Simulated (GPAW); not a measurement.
Runs of GPAW 26.7.0 on Si2Ni. The structure is cubic, space group Fm-3m (No. 225). Conventional cell: a = 5.406 Å, b = 5.406 Å, c = 5.406 Å, α = 90.00°, β = 90.00°, γ = 90.00°. Ni (site symmetry m-3m) is surrounded by 8 Si at 2.34 Å. Si (site symmetry -43m) is surrounded by 4 Ni at 2.34 Å. 

```csv
task,level,U,cell,k mesh,band path,band points,optimizer,fmax,max steps,gap on the mesh (eV),pressure (GPa),moment (μB),relaxed volume (Å³/atom)
band structure,PBEsol+U,Ni d U = 6 eV,as given,9 × 9 × 9,"GXWKGLUWLK,UX",60,-,-,-,-,-2.2,0.00,-
relaxation of cell and atoms,PBEsol+D3,-,relaxed,7 × 7 × 7,-,-,BFGS,0.02 eV/Å,60,none,0.1,0.00,(a)
band structure,PBEsol+U,Ni d U = 1 eV,as given,9 × 9 × 9,"GXWKGLUWLK,UX",60,-,-,-,-,0.0,0.00,-
relaxation of cell and atoms,PBEsol,-,relaxed,7 × 7 × 7,-,-,BFGS,0.02 eV/Å,60,none,0.0,0.00,13.14
band structure,PBEsol+U,Ni d U = 3 eV,as given,9 × 9 × 9,"GXWKGLUWLK,UX",60,-,-,-,-,-0.8,0.00,-
relaxation of cell and atoms,PBEsol+D4,-,relaxed,7 × 7 × 7,-,-,BFGS,0.02 eV/Å,60,none,0.1,0.00,(b)
relaxation of cell and atoms,PBEsol+D3(BJ),-,relaxed,7 × 7 × 7,-,-,BFGS,0.02 eV/Å,60,none,0.2,0.00,12.77
band structure,PBEsol+U,Ni d U = 8 eV,as given,9 × 9 × 9,"GXWKGLUWLK,UX",60,-,-,-,-,-3.2,0.00,-
```

Alike in all rows: potentials or basis PAW data sets generated in the run's folder for this functional, pw; spin collinear, ferromagnetic start; cutoff (eV) 600; smearing fermi-dirac 0.05 eV.

**Question.** Fill in the values left out.

**Answer.** (a) 12.87; (b) 12.91.

Caveats: the stock nickel data set gives pressures a few GPa off other programs; the U is typed as a test and isn't derived for this compound (some runs); each step starts from the last one's moments, so a moment once lost doesn't come back (some runs); the real-space grid changes only in steps as the cell moves (some runs); pairwise dispersion overbinds metals, which lowers pressure and volume (some runs).

A gap of «none» marks a metal or a gap under the smearing width.

Wall time of the runs with 3 atoms in the input: PBEsol+U band structure (4 runs), 88 to 94 s each; PBEsol cell relaxation, 2.6 min; PBEsol+D3(BJ) cell relaxation, 2.9 min; PBEsol+D3 cell relaxation, 2.9 min; PBEsol+D4 cell relaxation, 5.3 min. They ran on one thread of Arm Neoverse N1 or Intel Xeon Platinum 8488C (Sapphire Rapids). This isn't a like-for-like benchmark. The hosts were shared, so the times are rough.
